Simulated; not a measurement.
Computed with DFT PBE, scalar-relativistic, plane waves, PAW. All cells share a 420 eV cutoff and Γ-centred k meshes spaced at most 0.3 Å⁻¹ (0.19 for metals, 2π included).

All energies are static (0 K, no zero-point motion). Only the structures computed here compete, so a lower one can exist. No dispersion correction is applied, so the spacing between layers, chains or molecules is poorly fixed, and with it the volume and density (TlAsF6 R-3). Spin–orbit coupling is left out. No run is spin-polarised.

Problem. Order these relaxed structures of TlAsF6 by energy, lowest first, with the energy over the lowest of them.
A.

```
Tl As F
1.0
     0.00000    4.24804    4.24804
     4.24804    0.00000    4.24804
     4.24804    4.24804    0.00000
Tl As F
1 1 6
Direct
  0.50000 0.50000 0.50000
  0.00000 0.00000 0.00000
  0.23606 0.23606 0.76394
  0.76394 0.76394 0.23606
  0.76394 0.23606 0.23606
  0.23606 0.76394 0.76394
  0.23606 0.76394 0.23606
  0.76394 0.23606 0.76394
```

B.

```
Tl As F
1.0
     3.93193    2.27010    2.59203
    -3.93193    2.27010    2.59203
     0.00000   -4.54020    2.59203
Tl As F
1 1 6
Direct
  0.00000 0.00000 0.00000
  0.50000 0.50000 0.50000
  0.73208 0.74452 0.42208
  0.74452 0.42208 0.73208
  0.25548 0.57792 0.26792
  0.42208 0.73208 0.74452
  0.57792 0.26792 0.25548
  0.26792 0.25548 0.57792
```

Solution. B (0 meV/atom), A (276 meV/atom).

Wall-clock times, where recorded: PBE cell relaxation (4 runs, 2 to 8 atoms), 3.1 s to 3.3 min each on 1 to 2 threads; PBE relaxation (2 atoms), 25 s on one thread. They ran on Arm Neoverse V1 (where recorded). The times give a sense of scale, and aren't a controlled comparison. Some hosts were shared, so the times are rough. The program was a development build.
